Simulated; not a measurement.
Rh: the effect of functional

Rh:

```
Rh
1.0
     2.73098    0.00000    0.00000
    -1.36549    2.36510    0.00000
     0.00000    0.00000    4.42849
Rh
2
Cartesian
  0.0000 1.5767 1.1071
  1.3655 0.7884 3.3214
```

This isn't the form of Rh at room conditions, which is fcc.

Alike in all runs:

- Program: an electronic-structure code
- Task: band structure
- Potentials or basis: all-electron LAPW, scalar-relativistic
- Cutoff: 270 eV (chosen from the basis error)
- Basis error allowed: 0.001 eV/atom
- k mesh: 11 × 11 × 6
- Occupations: fermi-dirac, width 0.05 eV
- Spin: no spin polarisation

Q: One run gave: pressure -9.6 GPa. Which functional did it use?
A. LDA
B. r2SCAN
C. PBEsol

A: B.

| functional | pressure (GPa) |
| --- | --- |
| PBEsol | -13.7 |
| LDA | -19.4 |
| r2SCAN | -9.6 |

Timing: 3 timed runs behind this (inputs of 2 atoms) needed 7.9 to 37 s of wall time each, on one thread of AMD EPYC 9R45 (Zen 5) or Intel Xeon at 2.7 GHz. The hosts were shared, and the program was a development build.
